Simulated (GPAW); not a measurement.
# ZrS2 (P-3m1) in GPAW: notebook

One crystal, ZrS2, is run at these levels: OLYP, LDA+U; tasks: relaxation of cell and atoms, single point.

Program: GPAW 26.7.0. These are calculated values, not measurements. Logs are shortened: lines on timing, memory, paths and dates and some standing lists are left out, and cuts for length are marked. The log counts tension as positive stress, the text compression.

## Step 1: The structure

The structure is trigonal, space group P-3m1 (No. 164). Conventional cell: a = 3.691 Å, b = 3.691 Å, c = 6.041 Å, α = 90.00°, β = 90.00°, γ = 120.00°. Zr (site symmetry -3m) is surrounded by 6 S at 2.57 Å. Around S (site symmetry 3m) lie 3 Zr at 2.57 Å.

The cell is a database's computed one.

## Step 2: Relaxation of cell and atoms, OLYP

The input, run.py:

```python
from ase import Atoms
from ase.filters import FrechetCellFilter
from ase.io import write
from ase.optimize import BFGS
from gpaw import GPAW, PW, setup_paths

setup_paths.insert(0, '.')

atoms = Atoms(['Zr', 'S', 'S'],
              cell=[[3.6913825498, 0.0, 0.0],
                    [-1.8456912749, 3.1968310632, 0.0],
                    [0.0, 0.0, 6.04107701]],
              scaled_positions=[[0.0, 0.0, 0.0],
                                [0.3333333333, 0.6666666667, 0.23790997],
                                [0.6666666667, 0.3333333333, 0.76209003]],
              pbc=True)

calc = GPAW(mode=PW(600),
            xc='GGA_X_OPTX+GGA_C_LYP',
            kpts={'size': (6, 6, 3), 'gamma': True},
            occupations={'name': 'fermi-dirac', 'width': 0.05},
            nbands=24,
            convergence={'density': 1e-06, 'energy': 1e-06, 'eigenstates': 1e-10},
            eigensolver='davidson',
            maxiter=150,
            txt='gpaw.txt')
atoms.calc = calc
opt = BFGS(FrechetCellFilter(atoms), trajectory='relax.traj', logfile='-')
done = opt.run(fmax=0.02, steps=60)
calc.write('gs.gpw')
write('result.traj', atoms)
print('Converged:', done)
print('Cell:', atoms.cell.cellpar().round(4))
print('Volume:', round(atoms.get_volume(), 4))
print(atoms.get_scaled_positions().round(5))
```

Potentials or basis: PAW data sets generated in the run's folder for this functional, pw.

On the command line:

```console
> gpaw-setup -f GGA_X_OPTX+GGA_C_LYP S Zr
> OMP_NUM_THREADS=1 python run.py
```

gpaw.txt:

```text
__  _  _
 | _ |_)|_||  |
 |__||  | ||/\| - 26.7.0

Input parameters:
  mode=PW(ecut=600.0),
  convergence={'density': 1e-06, 'energy': 1e-06, 'eigenstates': 1e-10},
  eigensolver=Davidson(niter=2),
  kpts=MonkhorstPack(size=(6, 6, 3), gamma=True),
  maxiter=150,
  nbands=24,
  occupations=Occupations(name='fermi-dirac', width=0.05),
  xc=XC(name='GGA_X_OPTX+GGA_C_LYP')

Diagonalizing LCAO Hamiltonian
Converting LCAO to pw mode

            S

        S

       Zr

Atoms  # Å, Bohr magnetons
|   | symbol |         x |        y |        z |    initial magnetic moments |
|---|--------|-----------|----------|----------|-----------------------------|
| 0 |     Zr |  0.000000 | 0.000000 | 0.000000 | ( 0.0000,  0.0000,  0.0000) |
| 1 |      S | -0.000000 | 2.131221 | 1.437232 | ( 0.0000,  0.0000,  0.0000) |
| 2 |      S |  1.845691 | 1.065610 | 4.603845 | ( 0.0000,  0.0000,  0.0000) |

Unit cell  # Å
| periodic |         x |        y |        z |  lengths |     angles |
|----------|-----------|----------|----------|----------|------------|
|      yes |  3.691383 | 0.000000 | 0.000000 | 3.691383 |  90.000000 |
|      yes | -1.845691 | 3.196831 | 0.000000 | 3.691383 |  90.000000 |
|      yes |  0.000000 | 0.000000 | 6.041077 | 6.041077 | 120.000000 |

Number of symmetries: 12
Symmetry operations  # r_c * U_cc + t_c -> r_c
|    | kind |            matrix            |
|----|------|------------------------------|
|  0 |  σ   |  1, 1, 0,  0,-1, 0,  0, 0, 1 |
|  1 |  S6  |  1, 1, 0, -1, 0, 0,  0, 0,-1 |
|  2 |  E   |  1, 0, 0,  0, 1, 0,  0, 0, 1 |
|  3 |  C2  |  1, 0, 0, -1,-1, 0,  0, 0,-1 |
|  4 |  C2  |  0, 1, 0,  1, 0, 0,  0, 0,-1 |
|  5 |  C3  |  0, 1, 0, -1,-1, 0,  0, 0, 1 |
|  6 |  S6  |  0,-1, 0,  1, 1, 0,  0, 0,-1 |
|  7 |  σ   |  0,-1, 0, -1, 0, 0,  0, 0, 1 |
|  8 |  σ   | -1, 0, 0,  1, 1, 0,  0, 0, 1 |
[... 135 lines left out ...]
SCF iterations
|iter     | |      energy | eigst |  dens |
|---------|-|-------------|-------|-------|
|iter:   1| |  -19.350166 | +0.28 |       |
|iter:   2| |  -19.222935 | -0.65 | -1.01 |
|iter:   3| |  -18.781679 | -0.94 | -1.05 |
|iter:   4| |  -18.664843 | -1.59 | -1.42 |
|iter:   5| |  -18.654244 | -2.64 | -1.76 |
|iter:   6| |  -18.660197 | -3.15 | -1.99 |
|iter:   7| |  -18.660293 | -3.96 | -3.08 |
|iter:   8| |  -18.660347 | -4.60 | -3.37 |
|iter:   9| |  -18.660349 | -5.28 | -4.20 |
|iter:  10| |  -18.660350c| -5.90 | -4.66 |
|iter:  11| |  -18.660350c| -6.56 | -5.48 |
|iter:  12| |  -18.660350c| -7.20 | -5.69 |
|iter:  13| |  -18.660350c| -7.86 | -6.32c|
|iter:  14| |  -18.660350c| -8.48 | -6.65c|
|iter:  15| |  -18.660350c| -9.17 | -7.44c|
|iter:  16| |  -18.660350c| -9.88 | -7.53c|
|iter:  17| |  -18.660350c|-10.56c| -8.03c|
[... 43 lines left out ...]
Gap: 1.220 eV
Transition (v -> c):
  (s=0, k=0, n=11, [0.00, 0.00, 0.00]) -> (s=0, k=16, n=12, [0.50, 0.50, 0.33])
Direct/indirect transitions are different
Direct gap: 1.674 eV
Transition at: (s=0, k=0, n=11, [0.00, 0.00, 0.00])

Stress tensor  # eV/Ang^3
|         x |         y |         z |
|-----------|-----------|-----------|
| -0.004550 |  0.000000 |  0.000000 |
|  0.000000 | -0.004550 |  0.000000 |
|  0.000000 |  0.000000 | -0.014264 |

Forces  # eV/Ang
|        x |       y |        z |
|----------|---------|----------|
|  0.00000 | 0.00000 |  0.00000 |  # Zr   0
| -0.00000 | 0.00000 | -0.24156 |  # S    1
|  0.00000 | 0.00000 |  0.24156 |  # S    2
[... 7 lines left out ...]
       Zr

Atoms  # Å, Bohr magnetons
|   | symbol |         x |        y |        z |    initial magnetic moments |
|---|--------|-----------|----------|----------|-----------------------------|
| 0 |     Zr |  0.000000 | 0.000000 | 0.000000 | ( 0.0000,  0.0000,  0.0000) |
| 1 |      S | -0.000000 | 2.132318 | 1.436098 | ( 0.0000,  0.0000,  0.0000) |
| 2 |      S |  1.846642 | 1.066159 | 4.614738 | ( 0.0000,  0.0000,  0.0000) |

Unit cell  # Å
[... 502 lines left out ...]

Unit cell  # Å
| periodic |         x |        y |         z |  lengths |     angles |
|----------|-----------|----------|-----------|----------|------------|
|      yes |  3.776072 | 0.000000 | -0.000000 | 3.776072 |  90.000000 |
|      yes | -1.888036 | 3.270175 |  0.000000 | 3.776072 |  90.000000 |
|      yes | -0.000000 | 0.000000 |  6.563553 | 6.563553 | 120.000000 |

Number of symmetries: 12
Symmetry operations  # r_c * U_cc + t_c -> r_c
|    | kind |            matrix            |
|----|------|------------------------------|
|  0 |  σ   |  1, 1, 0,  0,-1, 0,  0, 0, 1 |
|  1 |  S6  |  1, 1, 0, -1, 0, 0,  0, 0,-1 |
|  2 |  E   |  1, 0, 0,  0, 1, 0,  0, 0, 1 |
|  3 |  C2  |  1, 0, 0, -1,-1, 0,  0, 0,-1 |
|  4 |  C2  |  0, 1, 0,  1, 0, 0,  0, 0,-1 |
|  5 |  C3  |  0, 1, 0, -1,-1, 0,  0, 0, 1 |
|  6 |  S6  |  0,-1, 0,  1, 1, 0,  0, 0,-1 |
|  7 |  σ   |  0,-1, 0, -1, 0, 0,  0, 0, 1 |
|  8 |  σ   | -1, 0, 0,  1, 1, 0,  0, 0, 1 |
[... 477 lines left out ...]
Atoms  # Å, Bohr magnetons
|   | symbol |         x |        y |         z |    initial magnetic moments |
|---|--------|-----------|----------|-----------|-----------------------------|
| 0 |     Zr |  0.000000 | 0.000000 | -0.000000 | ( 0.0000,  0.0000,  0.0000) |
| 1 |      S | -0.000000 | 2.182718 |  1.374256 | ( 0.0000,  0.0000,  0.0000) |
| 2 |      S |  1.890290 | 1.091359 |  5.645807 | ( 0.0000,  0.0000,  0.0000) |

Unit cell  # Å
| periodic |         x |        y |         z |  lengths |     angles |
|----------|-----------|----------|-----------|----------|------------|
|      yes |  3.780579 | 0.000000 | -0.000000 | 3.780579 |  90.000000 |
|      yes | -1.890290 | 3.274078 |  0.000000 | 3.780579 |  90.000000 |
|      yes | -0.000000 | 0.000000 |  7.020063 | 7.020063 | 120.000000 |

Number of symmetries: 12
Symmetry operations  # r_c * U_cc + t_c -> r_c
|    | kind |            matrix            |
|----|------|------------------------------|
|  0 |  σ   |  1, 1, 0,  0,-1, 0,  0, 0, 1 |
|  1 |  S6  |  1, 1, 0, -1, 0, 0,  0, 0,-1 |
|  2 |  E   |  1, 0, 0,  0, 1, 0,  0, 0, 1 |
|  3 |  C2  |  1, 0, 0, -1,-1, 0,  0, 0,-1 |
|  4 |  C2  |  0, 1, 0,  1, 0, 0,  0, 0,-1 |
|  5 |  C3  |  0, 1, 0, -1,-1, 0,  0, 0, 1 |
|  6 |  S6  |  0,-1, 0,  1, 1, 0,  0, 0,-1 |
|  7 |  σ   |  0,-1, 0, -1, 0, 0,  0, 0, 1 |
|  8 |  σ   | -1, 0, 0,  1, 1, 0,  0, 0, 1 |
[... 198 lines left out ...]
Gap: 1.602 eV
Transition (v -> c):
  (s=0, k=3, n=11, [0.17, 0.00, 0.00]) -> (s=0, k=16, n=12, [0.50, 0.50, 0.33])
Direct/indirect transitions are different
Direct gap: 1.777 eV
Transition at: (s=0, k=0, n=11, [0.00, 0.00, 0.00])

Stress tensor  # eV/Ang^3
|         x |        y |         z |
|-----------|----------|-----------|
|  0.009220 | 0.000000 |  0.000000 |
| -0.000000 | 0.009220 |  0.000000 |
|  0.000000 | 0.000000 | -0.008675 |

Forces  # eV/Ang
|        x |        y |        z |
|----------|----------|----------|
| -0.00000 |  0.00000 |  0.00000 |  # Zr   0
|  0.00000 |  0.00000 |  0.17073 |  # S    1
| -0.00000 | -0.00000 | -0.17073 |  # S    2
[... 9 lines left out ...]
Atoms  # Å, Bohr magnetons
|   | symbol |         x |        y |         z |    initial magnetic moments |
|---|--------|-----------|----------|-----------|-----------------------------|
| 0 |     Zr |  0.000000 | 0.000000 | -0.000000 | ( 0.0000,  0.0000,  0.0000) |
| 1 |      S | -0.000000 | 2.169086 |  1.392921 | ( 0.0000,  0.0000,  0.0000) |
| 2 |      S |  1.878483 | 1.084543 |  6.079635 | ( 0.0000,  0.0000,  0.0000) |

Unit cell  # Å
| periodic |         x |         y |        z |  lengths |     angles |
|----------|-----------|-----------|----------|----------|------------|
|      yes |  3.756967 | -0.000000 | 0.000000 | 3.756967 |  90.000000 |
|      yes | -1.878483 |  3.253629 | 0.000000 | 3.756967 |  90.000000 |
|      yes | -0.000000 |  0.000000 | 7.472557 | 7.472557 | 120.000000 |

Number of symmetries: 12
Symmetry operations  # r_c * U_cc + t_c -> r_c
|    | kind |            matrix            |
|----|------|------------------------------|
|  0 |  σ   |  1, 1, 0,  0,-1, 0,  0, 0, 1 |
|  1 |  S6  |  1, 1, 0, -1, 0, 0,  0, 0,-1 |
|  2 |  E   |  1, 0, 0,  0, 1, 0,  0, 0, 1 |
|  3 |  C2  |  1, 0, 0, -1,-1, 0,  0, 0,-1 |
|  4 |  C2  |  0, 1, 0,  1, 0, 0,  0, 0,-1 |
|  5 |  C3  |  0, 1, 0, -1,-1, 0,  0, 0, 1 |
|  6 |  S6  |  0,-1, 0,  1, 1, 0,  0, 0,-1 |
|  7 |  σ   |  0,-1, 0, -1, 0, 0,  0, 0, 1 |
|  8 |  σ   | -1, 0, 0,  1, 1, 0,  0, 0, 1 |
[... 206 lines left out ...]
Stress tensor  # eV/Ang^3
|        x |         y |         z |
|----------|-----------|-----------|
| 0.006157 |  0.000000 |  0.000000 |
| 0.000000 |  0.006157 | -0.000000 |
| 0.000000 | -0.000000 | -0.004816 |

Forces  # eV/Ang
|       x |        y |        z |
|---------|----------|----------|
| 0.00000 |  0.00000 |  0.00000 |  # Zr   0
| 0.00000 |  0.00000 |  0.12072 |  # S    1
| 0.00000 | -0.00000 | -0.12072 |  # S    2

Interpolating wave functions to new cell
[... 240 lines left out ...]
Stress tensor  # eV/Ang^3
|        x |         y |         z |
|----------|-----------|-----------|
| 0.002319 |  0.000000 |  0.000000 |
| 0.000000 |  0.002319 | -0.000000 |
| 0.000000 | -0.000000 | -0.000476 |

Forces  # eV/Ang
|       x |        y |        z |
|---------|----------|----------|
| 0.00000 |  0.00000 |  0.00000 |  # Zr   0
| 0.00000 |  0.00000 |  0.00762 |  # S    1
| 0.00000 | -0.00000 | -0.00762 |  # S    2

Interpolating wave functions to new cell
[... 7 lines left out ...]
Atoms  # Å, Bohr magnetons
|   | symbol |         x |        y |         z |    initial magnetic moments |
|---|--------|-----------|----------|-----------|-----------------------------|
| 0 |     Zr |  0.000000 | 0.000000 | -0.000000 | ( 0.0000,  0.0000,  0.0000) |
| 1 |      S | -0.000000 | 2.142553 |  1.429014 | ( 0.0000,  0.0000,  0.0000) |
| 2 |      S |  1.855506 | 1.071277 |  6.607849 | ( 0.0000,  0.0000,  0.0000) |

Unit cell  # Å
| periodic |         x |         y |        z |  lengths |     angles |
|----------|-----------|-----------|----------|----------|------------|
|      yes |  3.711011 | -0.000000 | 0.000000 | 3.711011 |  90.000000 |
|      yes | -1.855506 |  3.213830 | 0.000000 | 3.711011 |  90.000000 |
|      yes | -0.000000 |  0.000000 | 8.036863 | 8.036863 | 120.000000 |

Number of symmetries: 12
Symmetry operations  # r_c * U_cc + t_c -> r_c
|    | kind |            matrix            |
|----|------|------------------------------|
|  0 |  σ   |  1, 1, 0,  0,-1, 0,  0, 0, 1 |
|  1 |  S6  |  1, 1, 0, -1, 0, 0,  0, 0,-1 |
|  2 |  E   |  1, 0, 0,  0, 1, 0,  0, 0, 1 |
|  3 |  C2  |  1, 0, 0, -1,-1, 0,  0, 0,-1 |
|  4 |  C2  |  0, 1, 0,  1, 0, 0,  0, 0,-1 |
|  5 |  C3  |  0, 1, 0, -1,-1, 0,  0, 0, 1 |
|  6 |  S6  |  0,-1, 0,  1, 1, 0,  0, 0,-1 |
|  7 |  σ   |  0,-1, 0, -1, 0, 0,  0, 0, 1 |
|  8 |  σ   | -1, 0, 0,  1, 1, 0,  0, 0, 1 |
[... 460 lines left out ...]
Forces  # eV/Ang
|        x |        y |        z |
|----------|----------|----------|
|  0.00000 | -0.00000 |  0.00000 |  # Zr   0
| -0.00000 | -0.00000 | -0.00868 |  # S    1
| -0.00000 |  0.00000 |  0.00868 |  # S    2

# Writing to gs.gpw (mode='')
```

Wall time 3.2 min (1 thread of Intel Xeon Platinum 8488C (Sapphire Rapids), shared host); peak memory 0.29 GiB.

Results:

* Free energy: -18.8313 eV
* Relaxed volume: 32.05 Å³/atom
* Relaxed cell: a = 3.709 Å, b = 3.709 Å, c = 8.070 Å, α = 90.00°, β = 90.00°, γ = 120.00°
* Space group after relaxing (to 0.05 Å): P-3m1 (No. 164)
* Energy gained by relaxing: 57.0 meV/atom
* Ionic steps: 10
* Pressure after relaxing: 0.0 GPa
* Largest force after relaxing: 0.009 eV/Å
* Band gap on the k mesh: 1.39 eV, indirect (least direct gap 1.75 eV)

Forces in eV/Å, atoms in the order of the input:
```
Zr   0.000  0.000  0.000
S    0.000  0.000 -0.009
S    0.000  0.000  0.009
```

Step by step:
| step | energy change (eV) | largest force (eV/Å) | pressure (GPa) | volume (Å³) |
| --- | --- | --- | --- | --- |
| 1 | 0.0000 | 0.2416 | 1.25 | 71.29 |
| 2 | -0.0037 | 0.2348 | 1.20 | 71.48 |
| 3 | -0.0889 | 0.0615 | -0.21 | 79.45 |
| 4 | -0.0954 | 0.1082 | -0.35 | 81.05 |
| 5 | -0.1065 | 0.1505 | -0.47 | 83.38 |
| 6 | -0.1262 | 0.1707 | -0.52 | 86.89 |
| 7 | -0.1537 | 0.1207 | -0.40 | 91.34 |
| 8 | -0.1691 | 0.0076 | -0.22 | 94.71 |
| 9 | -0.1707 | 0.0182 | -0.10 | 95.85 |
| 10 | -0.1709 | 0.0087 | -0.03 | 96.16 |

Final structure:
```
Zr S
1.0
     3.70928    0.00000    0.00000
    -1.85464    3.21233    0.00000
     0.00000    0.00000    8.07025
Zr S
1 2
Cartesian
  0.0000 0.0000 0.0000
  0.0000 2.1416 1.4290
  1.8546 1.0708 6.6413
```

Levels at points of the mesh, in eV from the valence-band top:
| k point | band 9 | band 10 | band 11 | band 12 | band 13 | band 14 | band 15 | band 16 |
| --- | --- | --- | --- | --- | --- | --- | --- | --- |
| (0.00, 0.00, 0.00) | -2.61 | -0.56 | 0.00 | 0.00 | 1.75 | 1.75 | 2.73 | 5.26 |
| (0.50, 0.50, 0.00) | -2.33 | -2.03 | -1.03 | -0.92 | 1.40 | 3.32 | 3.57 | 5.56 |

Caveat: the real-space grid changes only in steps as the cell moves; the volume moved by over 15 % at a fixed basis, so the end points are rough; an odd mesh through Γ misses points on the zone boundary, where band edges often lie; this functional lacks dispersion, which binds the layers, so the pressure and a relaxed spacing across them are unreliable, and here the layers came unbound.

## Step 3: Single point, LDA+U

The input, run.py:

```python
from ase.dft.bandgap import bandgap
from ase.io import read, write
from ase.units import GPa
from gpaw import GPAW, PW

atoms = read('ZrS2.cif')

calc = GPAW(mode=PW(500),
            xc='LDA',
            kpts={'size': (7, 7, 4), 'gamma': True},
            occupations={'name': 'fermi-dirac', 'width': 0.05},
            setups={'Zr': ':d,1.0'},
            nbands=24,
            maxiter=120,
            txt='gpaw.txt')
atoms.calc = calc
energy = atoms.get_potential_energy()
forces = atoms.get_forces()
stress = atoms.get_stress()
calc.write('gs.gpw')
write('result.traj', atoms)
print(f'Energy: {energy:.6f} eV')
print('Forces (eV/A):')
print(forces.round(4))
print('Stress (GPa):', (stress / GPa).round(3))
print('Fermi level:', round(calc.get_fermi_level(), 4), 'eV')
print(f'Gap: {bandgap(calc)[0]:.4f} eV, direct: {bandgap(calc, direct=True)[0]:.4f} eV')
```

The input, ZrS2.cif:

```cif
data_ZrS2
_cell_length_a 3.69138255
_cell_length_b 3.69138255
_cell_length_c 6.04107701
_cell_angle_alpha 90.00000000
_cell_angle_beta 90.00000000
_cell_angle_gamma 120.00000000
_space_group_name_H-M_alt 'P1'
_space_group_name_Hall 'P 1'
_space_group_IT_number 1
loop_
_space_group_symop_operation_xyz
'x,y,z'
loop_
_atom_site_label
_atom_site_type_symbol
_atom_site_symmetry_multiplicity
_atom_site_Wyckoff_symbol
_atom_site_fract_x
_atom_site_fract_y
_atom_site_fract_z
_atom_site_occupancy
Zr1 Zr 1 a 0.0000000000 0.0000000000 0.0000000000 1
S1 S 1 a 0.3333333333 0.6666666667 0.2379099700 1
S2 S 1 a 0.6666666667 0.3333333333 0.7620900300 1
```

Potentials or basis: the program's PAW data sets (release 1.2.1) made for this functional, pw.

On the command line:

```console
> OMP_NUM_THREADS=1 python run.py
```

It took 17 s on 1 thread of Arm Neoverse V1, shared host; peak memory 0.17 GiB.

Results (log left out):

| Quantity | Value |
| --- | --- |
| Free energy | -21.4967 eV |
| Pressure | -4.2 GPa |
| Largest force | 0.261 eV/Å |
| Band gap on the k mesh | 1.10 eV, indirect (least direct gap 1.72 eV) |

Forces in eV/Å, atoms in the order of the input:
```
Zr   0.000  0.000  0.000
S    0.000  0.000 -0.261
S    0.000  0.000  0.261
```

Stress tensor (GPa, compression positive):
```
-4.69  0.00  0.00
 0.00 -4.69  0.00
 0.00  0.00 -3.34
```

Levels at points of the mesh, in eV from the valence-band top:
| k point | band 8 | band 9 | band 10 | band 11 | band 12 | band 13 | band 14 | band 15 | band 16 | band 17 |
| --- | --- | --- | --- | --- | --- | --- | --- | --- | --- | --- |
| (0.00, 0.00, 0.00) | -2.76 | -2.76 | -0.08 | -0.08 | -0.04 | 1.67 | 1.67 | 2.49 | 5.02 | 5.02 |
| (0.00, 0.00, 0.50) | -2.73 | -2.73 | -1.65 | -0.18 | -0.18 | 1.64 | 1.64 | 2.79 | 5.32 | 5.32 |

Caveat: the cutoff is short for stress and forces, so pressures can be off by a GPa or more; an odd mesh through Γ misses points on the zone boundary, where band edges often lie.

## Step 4: Comparison with measurements

Step 3. The gap isn't set beside the measured one, since this odd mesh misses points on the zone boundary.
